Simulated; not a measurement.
A plane-wave DFT run (scalar-relativistic PAW potentials unless the input names others): input and command.

```yaml
crystal:
  lattice:
    - [2.189864095, -2.189864095, 0.0]
    - [2.189864095, 0.0, -2.189864095]
    - [10.5844891167, 7.8469400115, 7.8469400115]
  atoms:
    - { symbol: Si, position: [0.83507014, -0.16492986, 0.3958] }
    - { symbol: Si, position: [0.2378534733, 0.2378534733, 0.2291333333] }
    - { symbol: Si, position: [0.4322868067, 0.4322868067, 0.5624666667] }
    - { symbol: Si, position: [0.62672014, 0.62672014, 0.8958] }
    - { symbol: Si, position: [0.0295034733, 0.0295034733, 0.7291333333] }
    - { symbol: Si, position: [0.6406368067, 0.6406368067, 0.0624666667] }
    - { symbol: C, position: [0.4843743067, 0.4843743067, 0.4374666667] }
    - { symbol: C, position: [-0.11284236, -0.11284236, 0.2708] }
    - { symbol: C, position: [0.0815909733, 0.0815909733, 0.6041333333] }
    - { symbol: C, position: [0.2760243067, 0.2760243067, 0.9374666667] }
    - { symbol: C, position: [-0.32119236, -0.32119236, 0.7708] }
    - { symbol: C, position: [0.2899409733, 0.2899409733, 0.1041333333] }
basis:
  ecutwfc: 420
kpoints:
  mp_grid: { grid: [10, 10, 2] }
hamiltonian:
  xc: pbe
scf:
  occupations: { method: methfessel_paxton, width: 2.0 }
  max_iter: 50
output:
  forces: true
  eigenvalues: true
  stress: true
```

```bash
dft run input.yaml --threads 2 --pin off --max-ram 5120MiB --backend cpu --events-out ev --progress --plain --runs-dir out
```

Abridged log:
```
band count auto-derived: 46 (N_el = 48.0; filled up to band 24; 36 by the electrons, moments and atoms)
Pseudopotentials: kind: paw
Pseudopotential: Si, paw, valence charge 4, recommended cutoff 420 eV (normal)
Pseudopotential: C, paw, valence charge 4, recommended cutoff 420 eV (normal)
Functional definition: PBE
Crystal: 12 atoms, lattice volume = 126.018 Å³
Basis set: ecut = 420 eV, 2455 PW (Γ), exchange–correlation on 48×48×216 points (8 copies of the dense FFT grid, shifted against one another)
Bands: 46, of which v1, the nominal top of the filled ones, is band 24 counted from 1 (23 counted from 0)
Symmetry: 2 space group operations
Space group: Cm (ITA 8), of the structure as read, at distance tolerance 5.0e-5 Å
k-points: 62 of 200 (time reversal used)
Initial density: superposition of atomic densities (neutral atoms: chi_scale 0, normalization atom), corrected by the library's trained network
Initial wavefunctions: pseudopotential atomic-orbital guess
Functional: x = pbe(κ = 0.804, μ = 0.21951497), c = pbe(β = 0.06672455)
SCF iter   1: F=—  HF=-5319.902887 eV  |F-HF|=—  |Δ(HF+E_count)|=         —  Δρ=8.29e-3  dr2=5.88e-1  ethr=1.77e-3  ⟨swp⟩=6.1  Hψ=12721  notcnv=0
SCF iter   2: F=—  HF=-5319.870722 eV  |F-HF|=—  |Δ(HF+E_count)|=   3.22e-2  S|Δr|=    0.00e0  Δρ=3.65e-3  dr2=3.26e-1  ethr=1.23e-3  ⟨swp⟩=1.0  Hψ=3348  notcnv=0
SCF iter   3: F=—  HF=-5319.849670 eV  |F-HF|=—  |Δ(HF+E_count)|=   2.11e-2  S|Δr|=    0.00e0  Δρ=1.58e-3  dr2=1.23e-1  ethr=6.79e-4  ⟨swp⟩=1.0  Hψ=2852  notcnv=0
SCF iter   4: F=—  HF=-5319.838400 eV  |F-HF|=—  |Δ(HF+E_count)|=   1.13e-2  S|Δr|=    0.00e0  Δρ=1.24e-3  dr2=1.15e-2  ethr=2.56e-4  ⟨swp⟩=1.0  Hψ=2860  notcnv=0
SCF iter   5: F=—  HF=-5319.836961 eV  |F-HF|=—  |Δ(HF+E_count)|=   1.44e-3  S|Δr|=    0.00e0  Δρ=3.52e-4  dr2=1.09e-3  ethr=2.39e-5  ⟨swp⟩=1.0  Hψ=3276  notcnv=0
SCF iter   6: F=—  HF=-5319.836826 eV  |F-HF|=—  |Δ(HF+E_count)|=   1.35e-4  S|Δr|=    0.00e0  Δρ=1.59e-4  dr2=1.28e-4  ethr=2.26e-6  ⟨swp⟩=1.0  Hψ=2876  notcnv=0
SCF iter   7: F=—  HF=-5319.836808 eV  |F-HF|=—  |Δ(HF+E_count)|=   1.85e-5  S|Δr|=    0.00e0  Δρ=5.48e-5  dr2=2.31e-5  ethr=2.66e-7  ⟨swp⟩=2.1  Hψ=4445  notcnv=0
SCF iter   8: F=—  HF=-5319.836624 eV  |F-HF|=—  |Δ(HF+E_count)|=   1.84e-4  S|Δr|=    0.00e0  Δρ=2.22e-5  dr2=4.41e-6  ethr=4.81e-8  ⟨swp⟩=1.4  Hψ=2879  notcnv=0
SCF iter   9: F=—  HF=-5319.836623 eV  |F-HF|=—  |Δ(HF+E_count)|=   4.11e-7  S|Δr|=    0.00e0  Δρ=6.80e-6  dr2=6.01e-7  ethr=9.19e-9  ⟨swp⟩=1.0  Hψ=2852  notcnv=0
SCF iter  10: F=—  HF=-5319.836623 eV  |F-HF|=—  |Δ(HF+E_count)|=   2.56e-8  S|Δr|=    0.00e0  Δρ=4.09e-6  dr2=2.18e-7  ethr=1.25e-9  ⟨swp⟩=1.0  Hψ=2852  notcnv=0
SCF iter  11: F=-5319.836623 eV  HF=-5319.836623 eV  |F-HF|=7.15e-8  |Δ(HF+E_count)|=   1.60e-8  S|Δr|=    0.00e0  Δρ=2.41e-6  dr2=7.60e-8  ethr=2.08e-10  ⟨swp⟩=7.3  Hψ=9780  notcnv=0
SCF 1 converged in 11 iterations: F = -5319.836623 eV  dr2 = 7.60e-8
SCF converged after 11 iterations
Stability not checked: this state was not tested for a lower state beside it, because cold or Methfessel-Paxton smearing, or corrected tetrahedra, fill the levels in a way that the test cannot read (fill_not_monotonic; see scf.lower_state_search)
Free energy (F): -5319.836623 eV
Harris-Foulkes:  -5319.836623 eV  (|F-HF|=7.15e-8)
Internal energy: -5321.196341 eV  (E = F + TS)
E sigma→0 (E₀):  -5320.176553 eV
Entropy (-TS):   1.359717 eV (113.310 meV/atom)
Fermi energy:    10.129393 eV
Step filling:    the computed levels leave a gap of 0.5752 eV = 0.3 smearing widths at the electron count; against every level under it full and every level over it empty, smearing changes F+E_penalty+E_count by +539.816 meV and its σ→0 estimate by +199.886 meV
--- Forces (eV/Å), atoms counted from 1 ---
  atom   1  Si     0.08228667     0.07212913     0.07212913
  atom   2  Si     0.53999824     0.32574980     0.32574980
  atom   3  Si     0.00257775     0.00056484     0.00056484
  atom   4  Si    -0.27514813     0.07820082     0.07820082
  atom   5  Si     0.01581328     0.01211038     0.01211038
  atom   6  Si     0.56736330     0.03079857     0.03079857
  atom   7  C     -0.03745175    -0.03866237    -0.03866237
  atom   8  C     -0.12040037    -0.13037578    -0.13037578
  atom   9  C      0.01089120     0.01810698     0.01810698
  atom  10  C     -1.37269740    -0.32368554    -0.32368554
  atom  11  C     -0.20302767    -0.09469811    -0.09469811
  atom  12  C      0.78976621     0.04972995     0.04972995
--- Stress (GPa, compression-positive) ---
        5.073057       3.373310       3.373310
        3.373310      -3.342007       1.792193
        3.373310       1.792193      -3.342007
  P = ⅓ Tr σ = -0.5370 GPa (-5.370 kbar)
```

Q: Find the fault.

A: The fault is a smearing of electronvolts (scf.occupations: {"method": "gaussian", "width": 0.05} → {"method": "methfessel_paxton", "width": 2.0}, the first being the value of the sound run). Setting it back cures it. The run converged all the same, with an energy at zero smearing 15.76 meV/atom above the reference's, pressure -0.54 GPa, largest force 1.447 eV/Å, gap on the mesh 0.58 eV, so convergence alone doesn't show that an input is right. A reference run from the same start on usual settings converged with pressure -0.15 GPa, largest force 1.535 eV/Å, gap on the mesh 0.57 eV.

Time: 7.8 s on 2 threads of Intel(R) Xeon(R) 6975P-C (Granite Rapids), on a shared host, peak memory 0.59 GiB.